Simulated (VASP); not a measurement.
## TiSi: single point with PBEsol

The system is TiSi.

```
CELL_PARAMETERS angstrom
3.79895 0.00000 0.00000
0.00000 1.80670 2.13948
0.00000 -1.80670 2.13948
ATOMIC_POSITIONS crystal
Ti 0.00000 0.04484 0.04484
Si 0.50000 0.55666 0.55666
```

The cell comes from a database or a generator and needn't be the stable form of this composition.

| Quantity | Value |
| --- | --- |
| Program | VASP 6.6.1 |
| Task | single point |
| Functional | PBEsol |
| Potentials or basis | VASP PAW PBE potentials, release 64 (Ti_sv, Si) |
| Cutoff | 520 eV |
| k mesh | 12 × 18 × 18 |
| Occupations | gaussian, width 0.15 eV |
| Spin | no spin polarisation |

```json
{
  "Pressure": "-4.4 GPa",
  "Largest force": "0.037 eV/Å",
  "Band gap on the k mesh": "none (metal or under the smearing width)"
}
```

Forces in eV/Å, atoms in the order of the input:
```
Ti   0.000  0.000  0.037
Si   0.000  0.000 -0.037
```

Stress tensor (GPa, compression positive):
```
-3.81  0.00  0.00
 0.00 -3.90  0.00
 0.00  0.00 -5.37
```

Levels at points of the mesh, in eV from the Fermi level:
```tsv
k point	band 5	band 6	band 7	band 8	band 9	band 10	band 11	band 12
(0.00, 0.00, 0.00)	-11.63	-2.36	-1.57	-1.05	1.64	2.36	2.82	5.16
(0.50, 0.00, 0.00)	-10.27	-6.43	-0.75	0.58	0.62	1.73	2.91	7.04
(0.00, 0.50, 0.00)	-7.56	-6.26	-2.79	-0.85	1.72	2.31	4.25	4.85
(0.50, 0.50, 0.00)	-7.83	-4.71	-2.57	-1.70	1.42	1.80	1.87	3.35
(0.00, 0.50, 0.50)	-5.81	-3.78	-1.33	-1.28	-0.84	-0.24	2.94	3.19
(0.50, 0.50, 0.50)	-4.85	-3.77	-3.23	-3.16	2.13	2.48	2.78	4.09
```

It took 4.2 min on 1 thread of Intel(R) Xeon(R) Platinum 8488C (Sapphire Rapids), with other jobs on the host, peak memory 0.38 GiB.

Caveat: the PAW data sets were made with another functional, which shifts forces and pressure a little.
